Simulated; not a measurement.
# AlRu: superlattices

Aim: for AlRu, find the formation energy and gap of short-period superlattices.

Computed with an electronic-structure code (DFT PBEsol, scalar-relativistic, plane waves, PAW, unless a step's input says otherwise).

1 further run of the same task is left out (set aside as unsound or not needed).

### 1 The starting structure

The structure is cubic, space group Pm-3m (No. 221). Conventional cell: a = 2.976 Å, b = 2.976 Å, c = 2.976 Å, α = 90.00°, β = 90.00°, γ = 90.00°. Al (site symmetry m-3m) is surrounded by 8 Ru at 2.58 Å. Around Ru (site symmetry m-3m) lie 8 Al at 2.58 Å.

Structure file:

```cif
data_structure
_symmetry_space_group_name_H-M 'P 1'
_symmetry_Int_Tables_number 1
_cell_length_a 2.9764
_cell_length_b 2.9764
_cell_length_c 2.9764
_cell_angle_alpha 90.000
_cell_angle_beta 90.000
_cell_angle_gamma 90.000
_cell_volume 26.37
loop_
_atom_site_label
_atom_site_type_symbol
_atom_site_fract_x
_atom_site_fract_y
_atom_site_fract_z
_atom_site_occupancy
Al1 Al 0.00000 0.00000 0.00000 1
Ru1 Ru 0.50000 0.50000 0.50000 1
```

This cell was relaxed beforehand with the same method: volume 13.18 Å³/atom, gap on the mesh none (metal).

### 2 Next: the 1/2 superlattice along [001]

m/n counts planes of the exchanged element. Cell and atoms relax; the formation energy counts from both relaxed end members (-3171.1503 eV an atom, and -4145.9564 eV an atom for TiRu).

The cell holds 1 Al, 3 Ru, 2 Ti: a = 3.023 Å, b = 3.023 Å, c = 9.068 Å, α = 90.00°, β = 90.00°, γ = 90.00°.

### 3 The relaxation run

Input file input.yaml:

```yaml
crystal:
  lattice:
    - [3.0228240347, 0.0, 0.0]
    - [0.0, 3.0228240347, 0.0]
    - [0.0, 0.0, 9.068472104]
  atoms:
    - { symbol: Al, position: [0.0, 0.0, 0.0] }
    - { symbol: Ru, position: [0.5, 0.5, 0.1666666667] }
    - { symbol: Ti, position: [0.0, 0.0, 0.3333333333] }
    - { symbol: Ru, position: [0.5, 0.5, 0.5] }
    - { symbol: Ti, position: [0.0, 0.0, 0.6666666667] }
    - { symbol: Ru, position: [0.5, 0.5, 0.8333333333] }
basis:
  ecutwfc: 420
kpoints:
  mp_grid: { grid: [12, 12, 4] }
hamiltonian:
  xc: pbesol
scf:
  occupations: { method: gaussian, width: 0.1 }
output:
  forces: true
  stress: true
  eigenvalues: true
  populations: true
relax:
  adjacent_minimum: "off"
  f_tol: 0.01
  max_steps: 45
  cell: { stress_tol: 0.05 }
```

Launch:

```console
dft run input.yaml --threads 2 --pin off --max-ram 5120MiB --backend cpu --events-out ev --progress --plain --runs-dir out
```

The log of the run, cut to the lines that bear on the results:

```text
Warning: RAYON_NUM_THREADS=2 ignored (pool sized by the plan → 2); use --threads N
[...]
Pseudopotentials: kind: paw
Pseudopotential: Al, paw, valence charge 3, recommended cutoff 420 eV (normal), Al.paw
Pseudopotential: Ru, paw, valence charge 16, recommended cutoff 420 eV (normal), Ru.paw
Pseudopotential: Ti, paw, valence charge 12, recommended cutoff 420 eV (normal), Ti.paw
Functional definition: PBEsol
[...]
Crystal: 6 atoms, lattice volume = 82.863 Å³
Basis set: ecut = 420 eV, 1599 PW (Γ), exchange–correlation on 48×48×128 points (8 copies of the dense FFT grid, shifted against one another)
Bands: 45, of which v1, the nominal top of the filled ones, is band 38 counted from 1 (37 counted from 0)
Symmetry: 16 space group operations
Space group: P4/mmm (ITA 123), of the structure as read, at distance tolerance 4.4e-5 Å
k-points: 84 of 576
[...]
SCF iter   1: F=—  HF=-22926.369920 eV  |F-HF|=—  |Δ(HF+E_count)|=         —  Δρ=9.96e-3  dr2=3.03e-1  ethr=1.77e-3  ⟨swp⟩=5.3  Hψ=12038  notcnv=0
[...]
relax step   1: F+E_penalty+E_count = -22926.33984511 eV  Δ(F+E_penalty+E_count) = +0.000e0 eV  max|allowed force component| = 8.852e-1 eV/Å  Δτ_max = 0.0000 Å  P = +0.325 GPa  Ω = 82.863 Å³  (7 SCF iters, dr2 threshold 1.00e-7 eV, accepted)
[...]
relax step   3: F+E_penalty+E_count = -22926.38003609 eV  Δ(F+E_penalty+E_count) = -3.196e-2 eV  max|allowed force component| = 2.351e-2 eV/Å  Δτ_max = 0.0403 Å  P = -0.201 GPa  Ω = 82.989 Å³  energy of the carried Pulay correction = -3.241e-5 eV  (6 SCF iters, dr2 threshold 6.00e-7 eV, accepted)
[...]
relax step   4: F+E_penalty+E_count = -22926.38013545 eV  Δ(F+E_penalty+E_count) = -9.936e-5 eV  max|allowed force component| = 1.171e-2 eV/Å  Δτ_max = 0.0023 Å  P = -0.030 GPa  Ω = 82.932 Å³  energy of the carried Pulay correction = -1.760e-5 eV  (6 SCF iters, dr2 threshold 2.90e-7 eV, accepted)
[...]
SCF iter   1: F=—  HF=-22926.380245 eV  |F-HF|=—  |Δ(HF+E_count)|=         —  Δρ=1.53e-4  dr2=7.17e-5  ethr=9.85e-8  ⟨swp⟩=2.0  Hψ=16132  notcnv=0
```

### 4 The output, continued: superlattice of 1 and 2 planes along [0 0 1]

The log, continued, cut to the lines that bear on the results:

```text
[...]
SCF iter   2: F=—  HF=-22926.380212 eV  |F-HF|=—  |Δ(HF+E_count)|=   3.36e-5  Δρ=7.62e-5  dr2=2.51e-5  ethr=9.56e-8  ⟨swp⟩=1.0  Hψ=3780  notcnv=0
[...]
relax step   5: F+E_penalty+E_count = -22926.38019879 eV  Δ(F+E_penalty+E_count) = -6.334e-5 eV  max|allowed force component| = 2.724e-3 eV/Å  Δτ_max = 0.0005 Å  P = -0.008 GPa  Ω = 82.923 Å³  energy of the carried Pulay correction = -1.543e-5 eV  (6 SCF iters, dr2 threshold 7.16e-8 eV, accepted)
[...]
relax step   6: F+E_penalty+E_count = -22926.38019992 eV  Δ(F+E_penalty+E_count) = -1.134e-6 eV  max|allowed force component| = 2.730e-3 eV/Å  Δτ_max = 0.0000 Å  P = -0.008 GPa  Ω = 82.923 Å³  stress off target by 9.38e-3 GPa  SCF on the basis re-selected at this cell (its energy is not [...]
SCF converged after 8 iterations
Free energy (F): -22926.380200 eV
[...]
E sigma→0 (E₀):  -22926.373665 eV
[...]
  F+E_penalty+E_count = -22926.38019992 eV   max|allowed force component| = 2.730e-3 eV/Å   (the final SCF, on the basis selected at the relaxed cell)
  cell:  # Å, volume = 82.9231 Å³
    - [3.030675016913047, 2.670730481110579e-34, 0.0]
    - [2.670730481110579e-34, 3.030675016913047, 0.0]
    - [0.0, 0.0, 9.028108167600568]
  atoms:
    - { symbol: Al, position: [4.383375337222974e-34, 1.3495859945293278e-33, 7.173438877364635e-20] }
    - { symbol: Ru, position: [0.5, 0.5, 0.16559169450475472] }
    - { symbol: Ti, position: [-7.395491496914974e-33, -2.72107331082874e-33, 0.328311057727327] }
    - { symbol: Ru, position: [0.5, 0.5, 0.5] }
    - { symbol: Ti, position: [-7.395491496914974e-33, -2.7213221894852182e-33, 0.6716889422726728] }
    - { symbol: Ru, position: [0.5, 0.5, 0.8344083054952453] }
--- Löwdin populations: 6 sites ---
  site symbol       q [e]
     0     Al      3.1191
     1     Ru     16.1053
     2     Ti     11.5286
     3     Ru     16.1578
     4     Ti     11.5286
     5     Ru     16.1053
  spilling = 0.006070 (of n_electrons = 75.000000)
```

Wall time 71 s (2 threads of Arm Neoverse V1, shared host); peak memory 0.55 GiB.

Step by step:

```
step  energy from step 1 (eV/cell)  largest force component (eV/Å)  pressure (GPa)  volume (Å³)
   1                        0.0000                          0.8852            0.32        82.86
   2                       -0.0082                          0.7074           -0.27        83.05
   3                       -0.0402                          0.0235           -0.20        82.99
   4                       -0.0403                          0.0117           -0.03        82.93
   5                       -0.0404                          0.0027           -0.01        82.92
   6                       -0.0404                          0.0027           -0.01        82.92
```

Step 1 is the start. Step 6 repeats the geometry before on a plane-wave basis chosen anew for that cell, so the energy can jump there without any move; the table keeps such jumps.

| input's cell | before | after | change |
| --- | --- | --- | --- |
| a (Å) | 3.023 | 3.031 | +0.3 % |
| b (Å) | 3.023 | 3.031 | +0.3 % |
| c (Å) | 9.068 | 9.028 | -0.4 % |
| volume (Å³/atom) | 13.81 | 13.82 | +0.1 % |

The largest move, 0.05 Å, apart from the change of the cell, is shared by several atoms, Ti3 among them.

Site by site:

```
atom  Löwdin electrons
 Al1              3.12
 Ru2             16.11
 Ti3             11.53
 Ru4             16.16
 Ti5             11.53
 Ru6             16.11
```

The Löwdin counts miss 0.46 of the 75 electrons, which the atomic orbitals do not span, so they are no charges.

Derived from the relaxed structure:

| Property | Result |
| --- | --- |
| formation energy (meV/atom) | -41.3 |
| volume (Å³/atom) | 13.82 |
| gap on the mesh (eV) | 0 |

### 5 What came out

```
                                              quantity                                                                        value
4/4 superlattice along [001] (run before this session)  formation energy -18.3 meV/atom; volume 13.68 Å³/atom; gap on the mesh 0 eV
1/3 superlattice along [001] (run before this session)  formation energy -38.1 meV/atom; volume 13.90 Å³/atom; gap on the mesh 0 eV
1/1 superlattice along [110] (run before this session)  formation energy -45.9 meV/atom; volume 13.62 Å³/atom; gap on the mesh 0 eV
                          1/2 superlattice along [001]  formation energy -41.3 meV/atom; volume 13.82 Å³/atom; gap on the mesh 0 eV
```

**Reading.** The formation energy is lowest for the 1/1 superlattice along [110] (-45.9 meV/atom) and highest for the 4/4 superlattice along [001] (-18.3 meV/atom). A negative formation energy favours this order over the separate end members. Each relaxation kept the symmetry of its start.
